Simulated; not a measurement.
## MnCu2SnS4 at several levels of theory

One geometry, relaxed with PBE, and single points on it; plane waves with PAW potentials, scalar-relativistic unless the row names spin-orbit coupling. Collinear spin, ending at 4.9 μB a primitive cell. Meshes are on the primitive cell of 8 atoms. Gaps are the least over mesh and band path; pressure is positive in compression. Smearing is Gaussian, 0.10 eV.

```cif
data_structure
_symmetry_space_group_name_H-M 'I-42m'
_symmetry_Int_Tables_number 121
_cell_length_a 5.5111
_cell_length_b 5.5111
_cell_length_c 10.8885
_cell_angle_alpha 90.000
_cell_angle_beta 90.000
_cell_angle_gamma 90.000
_cell_volume 330.71
loop_
_atom_site_label
_atom_site_type_symbol
_atom_site_symmetry_multiplicity
_atom_site_Wyckoff_symbol
_atom_site_fract_x
_atom_site_fract_y
_atom_site_fract_z
_atom_site_occupancy
Mn1 Mn 2 a 0.00000 0.00000 0.00000 1
Cu1 Cu 4 d 0.00000 0.50000 0.25000 1
Sn1 Sn 2 b 0.50000 0.50000 0.00000 1
S1 S 8 i 0.75659 0.24341 0.13466 1
```

```tsv
level	cutoff (eV)	k mesh	gap (eV)	pressure (GPa)	largest moment (μB)	rough cost with bands (core-min)
PBE	420	10×10×10	0	0.0	3.94	13
```

What does PBEsol give on the same cell?

```csv
level,cutoff (eV),k mesh,gap (eV),pressure (GPa),largest moment (μB),rough cost with bands (core-min)
PBEsol,420,10×10×10,0,-3.6,3.91,14
```

The cell holds one magnetic atom, so it can only be ferromagnetic; an antiferromagnetic order may lie lower.

Hardware used for the timed runs behind this: 2 threads of Intel Xeon Platinum 8488C (Sapphire Rapids). The hosts were shared, and the program was a development build.
